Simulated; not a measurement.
Input of a run:

Contents of input.yaml:

```yaml
crystal:
  lattice:
    - [0.0, 2.8385, 2.8385]
    - [2.8385, 0.0, 2.8385]
    - [2.8385, 2.8385, 0.0]
  atoms:
    - { symbol: Yb, position: [0.5, 0.5, 0.5], spin: 1.0 }
    - { symbol: S, position: [0.0, 0.0, 0.0] }
hamiltonian:
  xc: rpbe
  pseudopotentials: { kind: paw }
  dispersion: d4
magnetization:
  spin_polarized: true
kpoints:
  mp_grid: { grid: [8, 8, 8] }
scf:
  occupations: { method: fermi_dirac, width: 0.05 }
output:
  forces: true
  stress: true
  write_density: true
  write_potential: true
  elf: true
  volumetric_format: npy
relax:
  f_tol: 0.01
  max_steps: 40
  cell: { stress_tol: 0.05 }
```

Potentials or basis: built-in PAW.

The run is started by

```console
$ dft run input.yaml --threads 2 --pin off --max-ram 5632MiB --backend cpu --events-out ev --progress --plain --runs-dir out
```

Q: Estimate the relaxed volume.

A: 21.00 Å³/atom.

Q: What does it give for the relaxed cell?

A: a = 3.902 Å, b = 3.902 Å, c = 3.902 Å, α = 60.00°, β = 60.00°, γ = 60.00°.

Final structure:
```xyz
2
Lattice="0.0000 2.7591 2.7591 2.7591 0.0000 2.7591 2.7591 2.7591 0.0000" Properties=species:S:1:pos:R:3 pbc="T T T"
Yb    2.7591    2.7591    2.7591
S     0.0000    0.0000    0.0000
```

Caveat: without U or exact exchange the f levels are misplaced, which can close gaps and shift moments and volumes; pairwise dispersion overbinds metals, which lowers pressure and volume; the PAW data sets come from PBE, with cores solved anew for the run's functional, which leaves a small shift of forces and pressure; the starting moments weren't kept. The state reached can hang on the start; a lower one may exist.

Time and hardware: the RPBE+D4 cell relaxation behind this (2 atoms in its input) needed 12 s of wall time on 2 threads of Arm Neoverse V1, with a peak memory of 0.36 GiB. The host was shared with other jobs. The program was a development build.
